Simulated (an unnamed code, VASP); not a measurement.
## One calculation of VO2, two programs

```xyz
3
Lattice="2.5121 -1.5336 0.0000 2.5121 1.5336 0.0000 -1.5529 0.0000 4.8032" Properties=species:S:1:pos:R:3 pbc="T T T"
V     0.0000    0.0000    0.0000
O     3.3972    0.0000    0.9658
O     0.0740    0.0000    3.8374
```

The cell comes from a database or a generator and needn't be the stable form of this composition.

Alike in both runs: task single point; functional PBE; k mesh 6 × 6 × 4; occupations gaussian, width 0.1 eV; collinear spin.

```csv
,VASP,unnamed code
version,VASP 6.6.1,unnamed code
potentials or method,"VASP PAW PBE potentials, release 64 (V_sv, O)","scalar-relativistic, plane waves, PAW"
plane-wave cutoff (eV),520,420
valence electrons in the cell,25,25
```

The unnamed code gave:

- gap on the k mesh at the Fermi level (eV): none
- pressure (GPa): -7.3
- largest component of the traceless stress (GPa): 4.26
- rms of the force components (eV/Å): 0.244
- net moment per atom (μB): 0.33
- size of the moment on the site where the two differ most (μB): 0.82

Problem. Which values does VASP return?

Solution. gap on the k mesh at the Fermi level (eV): none; pressure (GPa): -6.6; largest component of the traceless stress (GPa): 3.85; rms of the force components (eV/Å): 0.223; net moment per atom (μB): 0.33; size of the moment on the site where the two differ most (μB): 1.03.

Site moments also hang on the region over which each program counts them. Atom by atom the forces differ by 0.031 eV/Å (rms over components). A gap of «none» marks a metal or a gap that the smearing closes.

Caveats: the k mesh is coarse (spacing up to 0.41 Å⁻¹), so the values aren't converged; semilocal functionals often make such compounds metallic where correlation or magnetic order opens a gap, which also shifts bond lengths. With open d or f shells a metallic result of PBE can be an artefact of self-interaction; +U or a hybrid may open a gap.

How long it took:

|  | VASP | unnamed code |
| --- | --- | --- |
| wall time | not given | 16 s |
| run on | 1 core | 1 thread |
| processor | Intel Xeon Platinum 8488C (Sapphire Rapids) | not recorded |
| launch command | `mpirun -np 1 vasp_std > vasp.out` | `dft run input.yaml --threads 1 --pin off --max-ram 1331MiB --backend cpu --events-out ev --progress --plain --runs-dir out` |

Each time is that of a single run on a shared host, so it is rough. A run may also have computed things that aren't shown. The unnamed code was a development build. These times show the scale of the cost.
